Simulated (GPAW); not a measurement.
ZnO (zincite):

```xyz
4
Lattice="3.2493 0.0000 0.0000 -1.6247 2.8140 0.0000 0.0000 0.0000 5.2057" Properties=species:S:1:pos:R:3 pbc="T T T"
Zn    1.6247    0.9380    0.0000
Zn    0.0000    1.8760    2.6029
O     0.0000    1.8760    4.5759
O     1.6247    0.9380    1.9730
```

| Property | Result |
| --- | --- |
| Program | GPAW 26.7.0 |
| Task | relaxation of cell and atoms |
| Functional | RPBE |
| Dispersion | D3(BJ) |
| Potentials or basis | the program's PAW data sets (release 1.2.1) made for this functional |
| Cutoff | 800 eV |
| Basis | pw |
| k mesh | 6 × 6 × 3 |
| Occupations | fermi-dirac, width 0.05 eV |
| Spin | no spin polarisation |

At the start: pressure -4.5 GPa; volume 11.90 Å³/atom.

Problem. How do energy, volume and symmetry change on relaxing?

Solution. Over 21 steps the energy falls by 5.6 meV/atom and the volume is 11.52 Å³/atom (-3.2 %); space group P6_3mc (No. 186, to 0.05 Å).

The path:
```tsv
step	energy change (eV)	largest force (eV/Å)	pressure (GPa)	volume (Å³)
1	0.0000	0.0959	-4.53	47.60
2	-0.0036	0.0794	-4.20	47.48
3	-0.0095	0.0495	-3.56	47.25
4	-0.0158	0.0119	-2.63	46.93
5	-0.0203	0.0259	-1.45	46.54
6	-0.0220	0.0491	-0.12	46.12
7	-0.0206	0.0423	1.16	45.73
8	-0.0207	0.0401	1.14	45.74
9	-0.0208	0.0357	1.09	45.76
10	-0.0211	0.0293	1.02	45.78
11	-0.0213	0.0214	0.92	45.80
12	-0.0216	0.0123	0.81	45.84
13	-0.0218	0.0028	0.68	45.87
14	-0.0220	0.0070	0.54	45.92
15	-0.0222	0.0157	0.37	45.97
16	-0.0223	0.0220	0.17	46.03
17	-0.0224	0.0238	-0.04	46.09
18	-0.0224	0.0234	-0.04	46.09
19	-0.0224	0.0225	-0.04	46.09
20	-0.0224	0.0212	-0.04	46.09
21	-0.0224	0.0195	-0.04	46.09
```

Final structure:
```
Zn O
1.0
     3.21553    0.00000    0.00000
    -1.60776    2.78473    0.00000
     0.00000    0.00000    5.14747
Zn O
2 2
Direct
  0.66667 0.33333 0.99884
  0.33333 0.66667 0.49884
  0.33333 0.66667 0.88016
  0.66667 0.33333 0.38016
```

Caveat: the k mesh is coarse; the real-space grid changes only in steps as the cell moves.

Timing: the RPBE+D3(BJ) cell relaxation behind this (4 atoms in its input) needed 8.3 min of wall time on one thread of Intel Xeon Platinum 8259CL (Skylake/Cascade Lake). The host was shared with other jobs.
